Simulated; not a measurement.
Response of SnS2 to small distortions

```yaml
crystal:
  lattice:
    - [3.59830, 0.00000, 0.00000]
    - [-1.79915, 3.11622, 0.00000]
    - [0.00000, 0.00000, 5.49400]
  atoms:
    - { symbol: Sn, position: [0.00000, 0.00000, 0.00000] }
    - { symbol: S, position: [0.66667, 0.33333, 0.26390] }
    - { symbol: S, position: [0.33333, 0.66667, 0.73610] }
```

Atom numbers follow the list: Sn1, S2, S3.

The cell comes from COD entry 7038081, which wasn't checked; take it as a given geometry.

No spin–orbit coupling, which matters for the heavy atoms here.

These are results of DFT, PBE, all-electron LAPW, scalar-relativistic, not measurements.

Settings: a Γ-centred 10×10×6 k mesh, Fermi–Dirac smearing of 0.01 eV, basis error target 1 meV/atom, no spin polarisation.

The unchanged cell is at 9.20 GPa.

x, y and z are the Cartesian axes of the cell as listed; fractional coordinates follow a strain, and an engineering shear is twice the off-diagonal strain component.

(1) One change gave: energy change +5 meV/atom; stress change (xx, yy, zz, yz, xz, xy) -0.11, 0.50, 0.17, -1.17, -1.46, -1.38 GPa, compression positive; change of the force on S2 (-0.174, -0.141, 0.023) eV/Å; gap on the k mesh 1.10 → 1.05 eV. Which change was it?
A. equal xy, yz and zx engineering shear strains of -3 %
B. equal xy, yz and zx engineering shear strains of +1 %
C. equal xy, yz and zx engineering shear strains of -2 %
D. equal xy, yz and zx engineering shear strains of -1 %
E. equal xy, yz and zx engineering shear strains of +3 %
F. equal xy, yz and zx engineering shear strains of +2 %

Answers

(1) F. For equal xy, yz and zx engineering shear strains of -2 %: energy change +6 meV/atom; stress change (xx, yy, zz, yz, xz, xy) 0.50, -0.10, 0.18, 1.21, 1.52, 1.45 GPa, compression positive; change of the force on S2 (0.187, 0.152, 0.024) eV/Å; gap on the k mesh 1.10 → 1.07 eV. For equal xy, yz and zx engineering shear strains of +1 %: energy change +1 meV/atom; stress change (xx, yy, zz, yz, xz, xy) -0.10, 0.20, 0.04, -0.59, -0.73, -0.70 GPa, compression positive; change of the force on S3 (0.088, 0.071, -0.006) eV/Å; gap on the k mesh 1.10 → 1.07 eV. For equal xy, yz and zx engineering shear strains of +3 %: energy change +12 meV/atom; stress change (xx, yy, zz, yz, xz, xy) -0.03, 0.90, 0.39, -1.74, -2.17, -2.06 GPa, compression positive; change of the force on S2 (-0.259, -0.208, 0.051) eV/Å; gap on the k mesh 1.10 → 1.03 eV. For equal xy, yz and zx engineering shear strains of -3 %: energy change +13 meV/atom; stress change (xx, yy, zz, yz, xz, xy) 0.91, 0.00, 0.40, 1.84, 2.32, 2.20 GPa, compression positive; change of the force on S2 (0.288, 0.233, 0.054) eV/Å; gap on the k mesh 1.10 → 1.07 eV. For equal xy, yz and zx engineering shear strains of -1 %: energy change +1 meV/atom; stress change (xx, yy, zz, yz, xz, xy) 0.20, -0.10, 0.04, 0.60, 0.75, 0.71 GPa, compression positive; change of the force on S2 (0.091, 0.074, 0.006) eV/Å; gap on the k mesh 1.10 → 1.09 eV.

Run times: 7 timed runs behind this (inputs of 3 atoms) took 45 to 54 s of wall time each (median 53 s), on one thread of Intel Xeon 6975P-C (Granite Rapids), where recorded. Launch command of the longest: `dft run input.yaml --threads 1 --pin off --max-ram 4096MiB --backend cpu --events-out ev --progress --plain --runs-dir out`. Some hosts were shared, and the program was a development build.
